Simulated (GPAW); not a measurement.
# TaO2 (P4_2/mnm) in GPAW: reference runs

Reference runs on TaO2: the cell as given.

All numbers are computed with GPAW 26.7.0; they aren't measurements. Logs are shortened: lines on timing, memory, paths and dates and some standing lists are left out, and cuts for length are marked. The log counts tension as positive stress, the text compression.

## Step 1: The crystal as given

Symmetry: P4_2/mnm, No. 136, tetragonal system. Conventional cell: a = 5.007 Å, b = 5.007 Å, c = 2.876 Å, α = 90.00°, β = 90.00°, γ = 90.00°. Ta (site symmetry mmm) has 6 O at 2.02 to 2.09 Å as nearest neighbours. O (site symmetry m2m) has 3 Ta at 2.02 to 2.09 Å as nearest neighbours.

The cell comes from a database or a generator and needn't be the stable form of this composition.

## Step 2: Single point, PBE

run.py

```python
from ase import Atoms
from ase.dft.bandgap import bandgap
from ase.io import write
from ase.units import Bohr, GPa
from gpaw import GPAW, PW
from gpaw.elf import elf_from_dft_calculation

atoms = Atoms(['Ta', 'Ta', 'O', 'O', 'O', 'O'],
              cell=[[5.007146, 0.0, 0.0],
                    [0.0, 5.007146, 0.0],
                    [0.0, 0.0, 2.876101]],
              scaled_positions=[[0.5, 0.5, 0.0],
                                [0.0, 0.0, 0.5],
                                [0.785276, 0.785276, 0.0],
                                [0.214724, 0.214724, 0.0],
                                [0.285276, 0.714724, 0.5],
                                [0.714724, 0.285276, 0.5]],
              pbc=True)

calc = GPAW(mode=PW(800),
            xc='PBE',
            kpts={'size': (6, 6, 9), 'gamma': True},
            occupations={'name': 'fermi-dirac', 'width': 0.05},
            nbands=45,
            convergence={'density': 1e-05, 'energy': 1e-05},
            maxiter=150,
            txt='gpaw.txt')
atoms.calc = calc
energy = atoms.get_potential_energy()
forces = atoms.get_forces()
stress = atoms.get_stress()
calc.write('gs.gpw')
write('result.traj', atoms)
print(f'Energy: {energy:.6f} eV')
print('Forces (eV/A):')
print(forces.round(4))
print('Stress (GPa):', (stress / GPa).round(3))
print('Fermi level:', round(calc.get_fermi_level(), 4), 'eV')
print(f'Gap: {bandgap(calc)[0]:.4f} eV, direct: {bandgap(calc, direct=True)[0]:.4f} eV')

# fields on the real-space grid
write('density.cube', atoms, data=calc.get_pseudo_density() * Bohr**3)
write('potential.cube', atoms, data=calc.get_electrostatic_potential())
write('elf.cube', atoms, data=elf_from_dft_calculation(calc).data)
```

Potentials or basis: GPAW PAW data sets (gpaw-data 1.2.1), pw.

Run with:

```bash
$ OMP_NUM_THREADS=1 python run.py
```

gpaw.txt:

```text
__  _  _
 | _ |_)|_||  |
 |__||  | ||/\| - 26.7.0

Input parameters:
  mode=PW(ecut=800.0),
  convergence={'density': 1e-05, 'energy': 1e-05},
  kpts=MonkhorstPack(size=(6, 6, 9), gamma=True),
  maxiter=150,
  nbands=45,
  occupations=Occupations(name='fermi-dirac', width=0.05),
  xc=XC(name='PBE')

Diagonalizing LCAO Hamiltonian
Converting LCAO to pw mode
    .-----------.
   /|           |
  / |           |
 *  |  O        |
 |  .-----O-----.
 Ta/     Ta  O /
 |/ O         /
 *-----------*

Atoms  # Å, Bohr magnetons
|   | symbol |        x |        y |        z |    initial magnetic moments |
|---|--------|----------|----------|----------|-----------------------------|
| 0 |     Ta | 2.503573 | 2.503573 | 0.000000 | ( 0.0000,  0.0000,  0.0000) |
| 1 |     Ta | 0.000000 | 0.000000 | 1.438050 | ( 0.0000,  0.0000,  0.0000) |
| 2 |      O | 3.931992 | 3.931992 | 0.000000 | ( 0.0000,  0.0000,  0.0000) |
| 3 |      O | 1.075154 | 1.075154 | 0.000000 | ( 0.0000,  0.0000,  0.0000) |
| 4 |      O | 1.428419 | 3.578727 | 1.438050 | ( 0.0000,  0.0000,  0.0000) |
| 5 |      O | 3.578727 | 1.428419 | 1.438050 | ( 0.0000,  0.0000,  0.0000) |

Unit cell  # Å
| periodic |        x |        y |        z |  lengths |    angles |
|----------|----------|----------|----------|----------|-----------|
|      yes | 5.007146 | 0.000000 | 0.000000 | 5.007146 | 90.000000 |
|      yes | 0.000000 | 5.007146 | 0.000000 | 5.007146 | 90.000000 |
|      yes | 0.000000 | 0.000000 | 2.876101 | 2.876101 | 90.000000 |

Number of symmetries: 8
Symmetry operations  # r_c * U_cc + t_c -> r_c
|   | kind |            matrix            |
|---|------|------------------------------|
| 0 |  E   |  1, 0, 0,  0, 1, 0,  0, 0, 1 |
| 1 |  σ   |  1, 0, 0,  0, 1, 0,  0, 0,-1 |
| 2 |  σ   |  0, 1, 0,  1, 0, 0,  0, 0, 1 |
| 3 |  C2  |  0, 1, 0,  1, 0, 0,  0, 0,-1 |
| 4 |  σ   |  0,-1, 0, -1, 0, 0,  0, 0, 1 |
| 5 |  C2  |  0,-1, 0, -1, 0, 0,  0, 0,-1 |
| 6 |  C2  | -1, 0, 0,  0,-1, 0,  0, 0, 1 |
| 7 |  i   | -1, 0, 0,  0,-1, 0,  0, 0,-1 |

BZ-sampling:
  Number of BZ points: 324
  Number of IBZ points: 65

  Monkhorst-Pack size: [6, 6, 9]
  Monkhorst-Pack shift: [0.08333333333333333, 0.08333333333333333, 0.0]

K-points  # in reciprocal-cell coordinates
|     |                                coordinates |     weight |
|-----|--------------------------------------------|------------|
|   0 | (  0.00000000,   0.00000000,   0.00000000) | 0.00308642 |
|   1 | (  0.00000000,   0.00000000,   0.11111111) | 0.00617284 |
|   2 | (  0.00000000,   0.00000000,   0.22222222) | 0.00617284 |
|   3 | (  0.00000000,   0.00000000,   0.33333333) | 0.00617284 |
|   4 | (  0.00000000,   0.00000000,   0.44444444) | 0.00617284 |
|   5 | (  0.16666667,  -0.16666667,   0.00000000) | 0.00617284 |
|   6 | (  0.16666667,  -0.16666667,   0.11111111) | 0.01234568 |
|   7 | (  0.16666667,  -0.16666667,   0.22222222) | 0.01234568 |
|   8 | (  0.16666667,  -0.16666667,   0.33333333) | 0.01234568 |
|   9 | (  0.16666667,  -0.16666667,   0.44444444) | 0.01234568 |
| ... |                                            |            |
|  64 | (  0.50000000,   0.50000000,   0.44444444) | 0.00617284 |

Plane wave coefficients: 3737
Cutoff: 800.0 eV

Spin-components: 1 (collinear spins)
Bands:           45
Projectors:      32
Spin-degeneracy: 2
Datatype:        complex128

Density:
  Valence electrons: 50.0
  Components: 1
  Grid points: [35 35 20]
  Charge: 0.0  # |e|

Potential:
  Grid points: [35 35 20]

species:
  Ta:
    name:    Tantalum
    Z:       73.0
    valence: 13
    core:    60
    charge:  0.0  # [|e|]
    compensation charges:
      type: gauss
      rc: 0.42  # [Å]
      lmax: 2
    cutoffs:
      filter: 2.36  # [Å]
      core: 3.45  # [Å]
    projectors
    | kind |    occ | energy [eV] | rcut [Å] |
    |------|--------|-------------|----------|
    |   5s |  2.000 |     -72.790 |    1.365 |
    |   6s |  2.000 |      -5.429 |    1.365 |
    |   5p |  6.000 |     -39.427 |    1.349 |
    |   6p |  0.000 |      -1.396 |    1.349 |
    |   5d |  3.000 |      -3.603 |    1.307 |
    |    d |        |      23.609 |    1.307 |

    Using partial waves for Ta as LCAO basis

  O:
    name:    Oxygen
    Z:       8.0
    valence: 6
    core:    2
    charge:  0.0  # [|e|]
    compensation charges:
      type: gauss
      rc: 0.21  # [Å]
      lmax: 2
    cutoffs:
      filter: 1.17  # [Å]
      core: 0.83  # [Å]
    projectors
    | kind |    occ | energy [eV] | rcut [Å] |
    |------|--------|-------------|----------|
    |   2s |  2.000 |     -23.961 |    0.688 |
    |   2p |  4.000 |      -9.029 |    0.598 |
    |    s |        |       3.251 |    0.688 |
    |    p |        |      18.182 |    0.598 |
    |    d |        |       0.000 |    0.619 |

    Using partial waves for O as LCAO basis

Reference energy: -856508.292006  # eV

eigensolver:
  PPCG
  Converge bands: occupied
  niter=2

density mixing:
  MSR1-Mixer
  Pratt-step length: 0.05
  Maximum mixing coefficient: 0.75
  Old densities: 10
  SVD Regularization: 0.005
  Good broyden scale: 1.0
  Trust region scale: 1.0
  Backstep threshold: 4.0
  History deletion threshold: 6.0
  Fourier metric: weight=20.0, sigma=0.015

occupation numbers:
  Fermi-Dirac:
    width: 0.0500  # eV

poisson solver:
  ecut: 6400.0  # eV

xc functional:
  name: PBE with 2 nearest neighbor stencil

convergence criteria:
- Maximum integral of absolute [dens]ity change: 1e-05 electrons / valence electron
- Maximum [total energy] change in last 3 cyles: 1e-05 eV / valence electron
- Maximum integral of absolute [eigenst]ate change: 4e-08 eV^2 / valence electron
maximum number of iterations: 150

SCF iterations
|iter     | |      energy | eigst |  dens |
|---------|-|-------------|-------|-------|
|iter:   1| |  -62.596223 | +0.28 |       |
|iter:   2| |  -60.608068 | -1.72 | -0.85 |
|iter:   3| |  -55.968963 | -0.91 | -0.91 |
|iter:   4| |  -55.927860 | -2.55 | -1.52 |
|iter:   5| |  -55.945873 | -2.98 | -1.76 |
|iter:   6| |  -55.944581 | -4.23 | -2.57 |
|iter:   7| |  -55.943493 | -4.77 | -2.78 |
|iter:   8| |  -55.943450 | -5.71 | -3.14 |
|iter:   9| |  -55.943454c| -7.15 | -3.82 |
|iter:  10| |  -55.943455c| -7.87c| -4.43 |
|iter:  11| |  -55.943455c| -7.71c| -4.85 |
|iter:  12| |  -55.943455c| -8.38c| -5.27c|

Converged in 12 steps
Energy contributions relative to reference atoms: (reference = -856508.292006)

Energy contributions:
  Kinetic:          48.685768
  Coulomb:         -58.273334
  Zero:              0.786788
  External:          0.000000
  Xc:              -47.130791
  Entropy:          -0.023773
  Spinorbit:         0.000000
  ----------------------------
  Free energy:     -55.955342
  Extrapolated:    -55.943455

dipole moment: (-18.019238, -18.019238, -26.474588)  # |e|*Ang

Fermi level: 9.264
Eigenvalues  # (at kpt = [0.000, 0.000, 0.000])
| band index |      eig [eV] | occ [0-2] |
|------------|---------------|-----------|
|          0 |       -60.413 |     2.000 |
|        ... |               |           |
|         18 |         3.627 |     2.000 |
|         19 |         4.837 |     2.000 |
|         20 |         5.275 |     2.000 |
|         21 |         5.275 |     2.000 |
|         22 |         5.542 |     2.000 |
|         23 |         6.070 |     2.000 |
[... 8 lines left out ...]
|         32 |        15.142 |     0.000 |
|         33 |        15.143 |     0.000 |
|        ... |               |           |
|         44 |        27.151 |     0.000 |

No gap
No difference between direct/indirect transitions

Forces  # eV/Ang
|        x |        y |       z |
|----------|----------|---------|
|  0.00000 |  0.00000 | 0.00000 |  # Ta   0
|  0.00000 |  0.00000 | 0.00000 |  # Ta   1
|  0.20170 |  0.20170 | 0.00000 |  # O    2
| -0.20170 | -0.20170 | 0.00000 |  # O    3
|  0.20178 | -0.20178 | 0.00000 |  # O    4
| -0.20178 |  0.20178 | 0.00000 |  # O    5

Stress tensor  # eV/Ang^3
|        x |        y |         z |
|----------|----------|-----------|
| 0.005568 | 0.000000 |  0.000000 |
| 0.000000 | 0.005568 |  0.000000 |
| 0.000000 | 0.000000 | -0.001855 |

# Writing to gs.gpw (mode='')
```

Run time: 4.1 min. Hardware: 1 thread of Arm Neoverse V1, shared host; peak memory 0.4 GiB.

Results:

* Free energy: -55.9553 eV
* Pressure: -0.5 GPa
* Largest force: 0.285 eV/Å
* Band gap on the k mesh: none (metal or under the smearing width)

Forces on the atoms (eV/Å):
```
Ta   0.000  0.000  0.000
Ta   0.000  0.000  0.000
O    0.202  0.202  0.000
O   -0.202 -0.202  0.000
O    0.202 -0.202  0.000
O   -0.202  0.202  0.000
```

The run has no spin-orbit coupling, so splittings on Ta are missing.
